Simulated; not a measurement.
**Structures of Re3B: which is lowest?**

Plane-wave DFT with scalar-relativistic PAW potentials, cutoff 420 eV, Γ-centred meshes chosen by cell and gap, Gaussian smearing with energies taken to zero width. Every cell was relaxed (cell and atoms) in a run of its own, within the symmetry of its start. Functional: PBE.

Relaxed structures (starts from databases or built by putting these elements on another compound's sites):
A. Cmcm, 8 atoms in the computed cell, a = 2.906 Å, b = 9.396 Å, c = 7.336 Å; sites (symmetry × multiplicity) Re m.. × 8 + m2m × 4, B m2m × 4; start: database
B. Cc, 8 atoms in the computed cell, a = 6.287 Å, b = 6.579 Å, c = 5.287 Å, β = 90.7°; sites (symmetry × multiplicity) Re 1 × 4 + 1 × 4 + 1 × 4, B 1 × 4; start: built

Question: Rank them by energy. Could pressure change the order?

Answer:
| structure | group | E − E(lowest) (meV/atom) | V (Å³/atom) | gap on mesh (eV) |
| --- | --- | --- | --- | --- |
| A | Cmcm | 0.0 | 12.52 | 0.00 |
| B | Cc | 446 | 13.67 | 0.00 |

A is lowest, 446 meV/atom under B. The lowest is also the densest of these, so pressure wouldn't bring one of the others in at first order. Other structures may lie lower than all of these, and vibrations aren't counted.

Spin-orbit coupling is left out, which matters for the bands of heavy elements.

Time and hardware: 3 timed runs behind this (PBE cell relaxation; inputs of 4 to 8 atoms) took 14 s to 3.9 min of wall time each, on one thread of Intel Xeon 6975P-C (Granite Rapids) or Intel Xeon Platinum 8488C (Sapphire Rapids). Launch command: `dft run input.yaml --threads 1 --pin off --max-ram 2560MiB --backend cpu --events-out ev --progress --plain --runs-dir out`. The hosts were shared, and the program was a development build.
